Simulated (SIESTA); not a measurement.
Crystal: Au.

```
Au
1.0
     0.00000    2.03500    2.03500
     2.03500    0.00000    2.03500
     2.03500    2.03500    0.00000
Au
1
Direct
  0.00000 0.00000 0.00000
```

Base run:

```yaml
Program: SIESTA 5.4.2
Functional: PBE
Potentials_or_basis: PseudoDojo 0.4 standard (PBE files)
Basis: DZP (energy shift 0.003 Ry; two zetas on semicore shells)
Grid_cutoff: 800 Ry
Energy_shift: 0.003 Ry
k_mesh: 11 × 11 × 11
Occupations: fermi-dirac, width 0.05 eV
Spin: no spin polarisation
```

Its results: band gap on the k mesh none (metal or under the smearing width); pressure 12.3 GPa.

Q: After a change of settings the same cell gave: band gap on the k mesh none (metal or under the smearing width); pressure 2.7 GPa. Which change was it?
A. functional from PBE to AM05; potentials or basis from PseudoDojo 0.4 standard (PBE files) to PseudoDojo 0.4 standard (PBEsol files)
B. basis from DZP (energy shift 0.003 Ry; two zetas on semicore shells) to TZP (energy shift 0.003 Ry; two zetas on semicore shells)
C. basis from DZP (energy shift 0.003 Ry; two zetas on semicore shells) to TZP (energy shift 0.01 Ry); energy shift from 0.003 Ry to 0.01 Ry
D. functional from PBE to vdW-DF-cx

A: A.

Caveats: short orbitals over semicore shells can move pressures by several GPa; spin-orbit coupling is left out, which moves the levels of the heavy elements; the basis of atomic orbitals isn't converged, which shifts pressures, moduli and gaps; the potentials were made for another functional, which shifts forces and pressure (some runs).

Wall time of the runs: PBE band structure (4 runs), 4.8 to 16 s each; AM05 band structure, 12 s; vdW-DF-cx band structure, 19 s. They ran on one thread of Intel Xeon 6975P-C (Granite Rapids) or Intel Xeon Platinum 8488C (Sapphire Rapids). The times give a sense of scale, and aren't a controlled comparison. The hosts were shared with other jobs.
